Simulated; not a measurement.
**K2Te: a single-point run**

The task is a single-point run on K2Te. The structure is shown as the input types it.

Program: an electronic-structure code. Level of theory: density functional or hybrid calculation with the settings of its input, plane waves (as first typed). These are calculated values, not measurements.

4 further runs of the same task are left out: 1 for a known fault of the program, 3 that didn't finish.

## (1) The starting structure

The structure is cubic, space group Fm-3m (No. 225). The conventional cell has a = 8.182 Å, b = 8.182 Å, c = 8.182 Å, α = 90.00°, β = 90.00°, γ = 90.00°. K (site symmetry -43m) has 4 Te at 3.54 Å as nearest neighbours. Te (site symmetry m-3m) is surrounded by 8 K at 3.54 Å.

Structure file:

```
CELL_PARAMETERS angstrom
0.00000 4.09087 4.09087
4.09087 0.00000 4.09087
4.09087 4.09087 0.00000
ATOMIC_POSITIONS crystal
K 0.25000 0.25000 0.25000
K 0.75000 0.75000 0.75000
Te 0.00000 0.00000 0.00000
```

## (2) The run

The input, input.yaml:

```yaml
crystal:
  lattice:
    - [0.0, 4.0908710081, 4.0908710081]
    - [4.0908710081, 0.0, 4.0908710081]
    - [4.0908710081, 4.0908710081, 0.0]
  atoms:
    - { symbol: K, position: [0.25, 0.25, 0.25] }
    - { symbol: K, position: [0.75, 0.75, 0.75] }
    - { symbol: Te, position: [0.0, 0.0, 0.0] }
kpoints:
  mp_grid: { grid: [4, 4, 4] }
hamiltonian:
  xc: pbe
scf:
  occupations: { method: fixed }
  n_extra_bands: 4
  max_iter: 88
output:
  forces: true
  stress: true
  eigenvalues: true
basis:
  ecutrho_ratio: 1
```

The run is started by

```
dft run input.yaml --threads 4 --pin off --max-ram 3686MiB --backend cpu --events-out ev --progress --plain --runs-dir out
```

Q: Will this input give a usable result? If not, why, and what should change?

The run converged and reported no error, with warnings (cutoff below recommended). Its log warns: «basis.ecutrho_ratio = 1 (ecutrho = 420 eV) is below the records' recommended 1680 eV»

Look at the input: basis.ecutrho_ratio is 1. The density grid can't hold the products of the orbitals.

The test: delete basis.ecutrho_ratio (the default then holds).

Of two timed runs behind this (inputs of 3 atoms), the shorter needed 0.46 s of wall time and the longer 0.58 s, on 4 threads (processor not recorded). For example: PBE single point, 0.46 s. The program was a development build.
